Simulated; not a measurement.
A plane-wave DFT run (scalar-relativistic PAW potentials unless the input names others): input and command.

```yaml
crystal:
  lattice:
    - [3.8482931297, 0.0, 0.0012156916]
    - [0.0, 3.8482933217, 0.0]
    - [-1.9234955393, 0.0, 2.0685215792]
  atoms:
    - { symbol: Pt, position: [0.0, 0.0, 0.0] }
    - { symbol: Pt, position: [0.5, 0.5, 0.0] }
basis:
  ecutwfc: 420
kpoints:
  mp_grid: { grid: [9, 9, 17] }
hamiltonian:
  xc: pbe
scf:
  occupations: { method: gaussian, width: 0.1 }
  mixing: { algorithm: broyden, beta: 1.0, ndim: 1, preconditioner: none }
  max_iter: 80
output:
  forces: true
  eigenvalues: true
  stress: true
```

```bash
dft run input.yaml --threads 4 --pin off --max-ram 8192MiB --backend cpu --events-out ev --progress --plain --runs-dir out
```

Abridged log:
```
Basis set: ecut = 420 eV, 597 PW (Γ), exchange–correlation on 54×54×40 points (8 copies of the dense FFT grid, shifted against one another)
Bands: 22, of which v1, the nominal top of the filled ones, is band 18 counted from 1 (17 counted from 0)
Symmetry: 8 space group operations
k-points: 385 of 1377
SCF iter   1: F=—  HF=-25045.984541 eV  |F-HF|=—  |Δ(HF+E_count)|=         —  Δρ=3.39e-3  dr2=6.80e-4  ethr=1.77e-3  ⟨swp⟩=5.0  Hψ=32587  notcnv=0
SCF iter   2: F=—  HF=-25045.987289 eV  |F-HF|=—  |Δ(HF+E_count)|=   2.75e-3  Δρ=9.61e-4  dr2=1.19e-4  ethr=1.89e-6  ⟨swp⟩=2.2  Hψ=18494  notcnv=0  κ⁻¹=1.0e0(r=1)
SCF iter   3: F=—  HF=-25045.987246 eV  |F-HF|=—  |Δ(HF+E_count)|=   4.30e-5  Δρ=1.98e-4  dr2=5.77e-6  ethr=3.31e-7  ⟨swp⟩=2.1  Hψ=14157  notcnv=0  κ⁻¹=1.0e0(r=1)
SCF iter   4: F=—  HF=-25045.987240 eV  |F-HF|=—  |Δ(HF+E_count)|=   5.32e-6  Δρ=2.19e-5  dr2=1.26e-7  ethr=1.60e-8  ⟨swp⟩=2.7  Hψ=16049  notcnv=0  κ⁻¹=1.0e0(r=1)
SCF iter   5: F=—  HF=-25045.987240 eV  |F-HF|=—  |Δ(HF+E_count)|=   2.74e-8  Δρ=2.64e-5  dr2=1.99e-7  ethr=2.78e-10  ⟨swp⟩=5.0  Hψ=34681  notcnv=0  κ⁻¹=1.0e0(r=1)
SCF iter   6: F=-25045.987240 eV  HF=-25045.987240 eV  |F-HF|=4.26e-10  |Δ(HF+E_count)|=   6.90e-8  Δρ=2.11e-6  dr2=6.42e-10  ethr=2.78e-10  ⟨swp⟩=2.1  Hψ=30929  notcnv=0
SCF 1 converged in 6 iterations: F = -25045.987240 eV  dr2 = 6.42e-10
SCF converged after 6 iterations
Stability not checked: this state was not tested for a lower state beside it, because the mixer in use, unlike msr1, does not test its closes by its own steps (another_mixer; see scf.mixing.algorithm and scf.lower_state_search)
Free energy (F): -25045.987240 eV
Harris-Foulkes:  -25045.987240 eV  (|F-HF|=4.26e-10)
Internal energy: -25045.967896 eV  (E = F + TS)
E sigma→0 (E₀):  -25045.977568 eV
Entropy (-TS):   -0.019344 eV (-9.672 meV/atom)
Fermi energy:    22.893886 eV
--- Forces (eV/Å), atoms counted from 1 ---
  atom   1  Pt     0.00000000     0.00000000     0.00000000
  atom   2  Pt     0.00000000     0.00000000     0.00000000
--- Stress (GPa, compression-positive) ---
        9.298933       0.000000       0.031733
        0.000000       9.318050       0.000000
        0.031733       0.000000      -0.027095
  P = ⅓ Tr σ = 6.1966 GPa (61.966 kbar)
```

One setting here is unusual or wrong in general: mixing far too strong (scf.mixing: not typed → {"algorithm": "broyden", "beta": 1.0, "ndim": 1, "preconditioner": "none"}). For this cell it did little harm to the result: the run converged in 6 SCF iterations (reference: 6) with an energy at zero smearing within 0.01 meV/atom of the reference's, pressure 6.20 GPa, largest force 0.000 eV/Å, no gap on the mesh. A reference run from the same start on usual settings converged with pressure 6.20 GPa, largest force 0.000 eV/Å, no gap on the mesh.

Time: 3.4 s on 4 threads of Intel(R) Xeon(R) Platinum 8375C CPU @ 2.90GHz (Ice Lake) (shared host), peak memory 0.53 GiB.